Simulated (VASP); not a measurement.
Input of a VASP 6.6.1 run:

Contents of INCAR:

```
PREC = Accurate
ENCUT = 600
EDIFF = 1E-7
ISMEAR = -1
SIGMA = 0.05
LREAL = F
LASPH = T
NELM = 100
ALGO = Normal
ISIF = 3
LWAVE = F
LCHARG = F
LNONCOLLINEAR = T
MAGMOM = 0 0 0 0 0 0 0 0 0
LORBIT = 11
LSORBIT = T
GGA_COMPAT = F
LMAXMIX = 4
GGA = PS
IBRION = 2
NSW = 40
EDIFFG = -0.005
```

File KPOINTS:

```
regular mesh
0
Gamma
  6 6 3
```

Contents of POSCAR:

```
HfTeSe
1.0
    3.8840129109      0.0000000000      0.0000000000
   -1.9420064555      3.3636538495      0.0000000000
    0.0000000000      0.0000000000      6.7695796500
Hf Te Se
1 1 1
Direct
    0.0000000000      0.0000000000      0.9817656800
    0.6666666667      0.3333333333      0.2507150000
    0.3333333333      0.6666666667      0.7675193100
```

Potentials or basis: VASP PAW PBE potentials, release 64 (Hf_pv, Te, Se).

The run is started by

```console
$ cat potpaw_PBE.64/Hf_pv/POTCAR potpaw_PBE.64/Te/POTCAR potpaw_PBE.64/Se/POTCAR > POTCAR
$ mpirun -np 1 vasp_ncl > vasp.out
```

Q: What does it give for the relaxed volume?

A: 26.78 Å³/atom.

Q: Estimate the relaxed cell.

A: a = 3.779 Å, b = 3.779 Å, c = 6.494 Å, α = 90.00°, β = 90.00°, γ = 120.00°.

Step by step:
| step | energy change (eV) | largest force (eV/Å) | pressure (GPa) | volume (Å³) |
| --- | --- | --- | --- | --- |
| 1 | 0.0000 | 0.1358 | -1.93 | 88.44 |
| 2 | -0.0159 | 0.5214 | 1.69 | 83.96 |
| 3 | -0.0227 | 0.3570 | 0.35 | 85.51 |
| 4 | -0.0342 | 0.2085 | 0.00 | 85.11 |
| 5 | -0.0360 | 0.1647 | -0.22 | 84.85 |
| 6 | -0.0383 | 0.0778 | -0.01 | 84.24 |
| 7 | -0.0385 | 0.0988 | 0.08 | 83.98 |
| 8 | -0.0404 | 0.0802 | -0.14 | 83.86 |
| 9 | -0.0430 | 0.1594 | -0.78 | 83.49 |
| 10 | -0.0436 | 0.1589 | -0.76 | 83.37 |
| 11 | -0.0452 | 0.1571 | -0.67 | 83.02 |
| 12 | -0.0479 | 0.1528 | -0.50 | 82.30 |
| 13 | -0.0505 | 0.1411 | -0.09 | 80.86 |
| 14 | -0.0505 | 0.1398 | -0.07 | 80.75 |
| 15 | -0.0510 | 0.0965 | -0.06 | 80.68 |
| 16 | -0.0517 | 0.0356 | -0.02 | 80.46 |
| 17 | -0.0518 | 0.0271 | -0.03 | 80.42 |
| 18 | -0.0520 | 0.0042 | -0.02 | 80.33 |

Caveat: the PAW data sets were made with another functional, which shifts forces and pressure a little; this functional lacks dispersion, which binds the layers, so the pressure and a relaxed spacing across them are unreliable.

Time and hardware: the PBEsol cell relaxation with spin-orbit coupling behind this (3 atoms in its input) took 30 min (wall time) on one MPI rank of Intel Xeon Platinum 8375C (Ice Lake). The host was shared, so the time is rough.
